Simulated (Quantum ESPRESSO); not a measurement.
Runs of Quantum ESPRESSO 7.5 on SiS2. It takes space group I-42d (No. 122, tetragonal). The conventional cell has a = 5.559 Å, b = 5.559 Å, c = 8.674 Å, α = 90.00°, β = 90.00°, γ = 90.00°. Around S (site symmetry 2) lie 2 Si at 2.14 Å. Si (site symmetry -4) has 4 S at 2.14 Å as nearest neighbours. The cell comes from a database or a generator and needn't be the stable form of this composition.

```tsv
task	level	potentials or basis	cutoff (eV)	form of the LDA correlation	gap on the mesh (eV)	pressure (GPa)	V0 of scaled cells (Å³/atom)	B0 (GPa)	largest force (eV/Å)
equation of state	PBE	SSSP 1.3 efficiency PBE	748	-	-	-	22.97	73	-
band structure	LDA	GBRV 1.5 LDA	612	PZ81	(a)	-1.7	-	-	(b)
equation of state	LDA	GBRV 1.5 LDA	612	PZ81	-	-	21.87	82	-
band structure	PBE	SSSP 1.3 efficiency PBE	748	-	3.24	2.2	-	-	0.25
single point	PBE	SSSP 1.3 efficiency PBE	748	-	3.24	2.2	-	-	0.25
```

Alike in all rows: no spin polarisation; cell as given; k mesh 7 × 7 × 7; smearing fermi-dirac 0.05 eV.

Problem. Estimate the missing entries.

Solution. (a) 3.05; (b) 0.06.

Caveats: the cell was scaled at fixed shape and fractional positions, which overstates the stiffness of a crystal with free parameters, most of all of layers and chains (some runs); some levels on the path didn't converge (some runs); an odd mesh through Γ misses points on the zone boundary, where band edges often lie (some runs).

Wall time of the runs with 6 atoms in the input: PBE single point, 45 s; LDA band structure, 93 s; PBE band structure, 1.7 min; LDA equation of state, 4.3 min; PBE equation of state, 4.9 min. They ran on 2 MPI ranks of AMD EPYC 9R45 (Zen 5). Launch command of the longest: `OMP_NUM_THREADS=1 mpirun -n 2 pw.x -nk 2 -in pw.in > pw.out`. The times give a sense of scale, and aren't a controlled comparison. The hosts were shared with other jobs, which can slow a run.
